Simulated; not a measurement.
Structure optimisation: cadmium, hcp

These are results of an electronic-structure code, DFT, BLYP, plane waves (420 eV) with PAW, scalar-relativistic, not measurements. (PAW data from PBE, frozen cores regenerated.)

k-point mesh 12×12×6, Fermi-Dirac smearing 0.1 eV, no spin polarisation. Cell and atoms relax.

Starting structure:

```yaml
crystal:
  lattice:
    - [2.9788725081, 0.0, 0.0]
    - [-1.489436254, 2.5797792666, 0.0]
    - [0.0, 0.0, 5.61765]
  atoms:
    - { symbol: Cd, position: [0.3333333333, 0.6666666667, 0.25] }
    - { symbol: Cd, position: [0.6666666667, 0.3333333333, 0.75] }
hamiltonian:
  xc: blyp
  pseudopotentials:
    kind: paw
    paw:
      Cd: "pseudopotentials/Cd.paw"
basis:
  ecutwfc: 420
  fft_grid_basis: typed
kpoints:
  mp_grid: { grid: [12, 12, 6], shift: [0, 0, 0] }
magnetization:
  spin_polarized: false
scf:
  occupations: { method: fermi_dirac, width: 0.1 }
relax:
  max_steps: 60
  f_tol: 0.01
  cell: {}
```

What cell does the relaxation end in?

P6_3/mmc with a = 3.097 Å, c = 6.420 Å (c/a = 2.073); 26.67 Å³ per atom against 21.59 at the start (23.5 %).

How much energy does the relaxation gain?

99.6 meV per atom.

This functional, with no dispersion term, lets the cell expand far past the measured one.

Timing: a run of the BLYP relaxation behind this (2 atoms in its input) took 10 s of wall time on 4 threads (processor not recorded). The program was a development build.
